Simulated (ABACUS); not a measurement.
Ta2C:

```
CELL_PARAMETERS angstrom
3.10590 0.00000 0.00000
-1.55295 2.68979 0.00000
0.00000 0.00000 4.94640
ATOMIC_POSITIONS crystal
Ta 0.66667 0.33333 0.74799
Ta 0.33333 0.66667 0.25201
C 0.00000 0.00000 0.00000
```

- Program: ABACUS 3.10.1
- Task: single point
- Functional: PBE
- Potentials or basis: PseudoDojo NC SR 0.4.1 PBE standard
- Cutoff: 1361 eV
- Density cutoff: 5442 eV
- Basis: DZP LCAO (the cutoffs set its grid)
- k mesh: 10 × 10 × 6
- Occupations: fermi-dirac, width 0.05 eV
- Spin: no spin polarisation

On this cell: pressure 4.5 GPa; largest force 0.328 eV/Å; band gap on the k mesh none (metal or under the smearing width).

The same run follows on a disturbed copy (atoms moved at random, drawn with an rms of 0.05 Å):

```xyz
3
Lattice="3.1059 0.0000 0.0000 -1.5530 2.6898 0.0000 0.0000 0.0000 4.9464" Properties=species:S:1:pos:R:3 pbc="T T T"
Ta    1.5776    0.9184    3.7186
Ta   -0.0101    1.7920    1.2819
C     0.0349   -0.0012    0.0297
```

Problem. What does the disturbed cell give?

Solution. The energy (extrapolated to zero smearing) moves by +3.2 meV/atom; pressure 4.1 GPa; largest force 0.564 eV/Å; band gap on the k mesh none (metal or under the smearing width).

Forces on the atoms (eV/Å):
```
Ta   0.071 -0.229 -0.058
Ta   0.440 -0.002  0.113
C   -0.511  0.230 -0.056
```

Stress tensor (GPa, compression positive):
```
4.50 0.02 1.01
0.02 4.40 0.59
1.01 0.59 3.49
```

Caveats: the atomic orbitals were generated for these runs and aren't a published set; the basis of atomic orbitals isn't converged, which shifts pressures, moduli and gaps.

Cost: of two timed runs behind this (PBE single point; inputs of 3 atoms), the shorter took 5.5 s of wall time and the longer 11 s, on 4 MPI ranks of Intel Xeon Platinum 8581C (Emerald Rapids). Launch command: `OMP_NUM_THREADS=1 mpirun -np 4 abacus > log`. The hosts were shared with other jobs, which can slow a run.
